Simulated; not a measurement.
## ZrPt$_{3}$ under pressure: fit and missing row

ZrPt$_{3}$, Pm-3m, a = 3.997 Å. The structure is a COD entry; whether it is the stable form wasn't checked. The program: PBEsol, PAW, 420 eV, Γ-centred 10×10×10 mesh on 4 atoms, Gaussian smearing 0.10 eV; no spin polarisation. Cell and atoms are relaxed at each pressure, and no other structure is tried, so the rows at high pressure may lie past a change of phase.

| V (Å³/atom) | P (GPa) |
| --- | --- |
| ? | 59.93 |
| 14.513 | 29.99 |
| 15.142 | 15.00 |
| 15.494 | 8.00 |
| 15.777 | 3.00 |
| 15.964 | -0.03 |
| 16.160 | -2.99 |

Take V0 = 15.964 Å³/atom, count pressures from its P0 = -0.03 GPa, fit the third-order Birch–Murnaghan form to the other rows, and predict the missing volume.

With the Eulerian strain f = ½[(V0/V)^(2/3) − 1] and y = (P − P0)/[3f(1 + 2f)^(5/2)], the form is the line y = B0 + 1.5 B0 (B0′ − 4) f. Rows (f, y): 0.03279, 260.4; 0.01794, 255.7; 0.01006, 253.1; 0.00394, 251.4; -0.00405, 248.6. Means f = 0.01214, y = 253.84; Σ(Δf)² = 0.0007937, ΣΔfΔy = 0.2526; the slope is their ratio. y = 250.0 + 318.3 f GPa, so B0 = 250.0 GPa and B0′ = 4 + 2 × (318.3)/(3 × 250.0) = 4.85. P = 59.93 GPa is met at f = 0.05693 (y = 268.12), so V = V0 (1 + 2f)^(−3/2) = 13.580 Å³/atom. The run gave 13.579 Å³/atom, so the fit is 0.001 Å³/atom too high, a small miss on the scale of the series. The form still works here, 91 % of the fitted range beyond its end.

The mesh isn't the same in all rows (10×10×10, 12×12×12). Spin–orbit coupling is left out, which can shift energies with elements as heavy as these.

Run times: 7 of the runs behind this (inputs of 4 atoms) needed 26 to 39 s of wall time each (median 35 s), on one thread of Arm Neoverse V1 or Arm Neoverse V2. For example: PBEsol cell relaxation, 35 s. Launch command: `dft run input.yaml --threads 1 --pin off --max-ram 2560MiB --backend cpu --events-out ev --progress --plain --runs-dir out`. The hosts were shared, so the times are rough. The program was a development build.
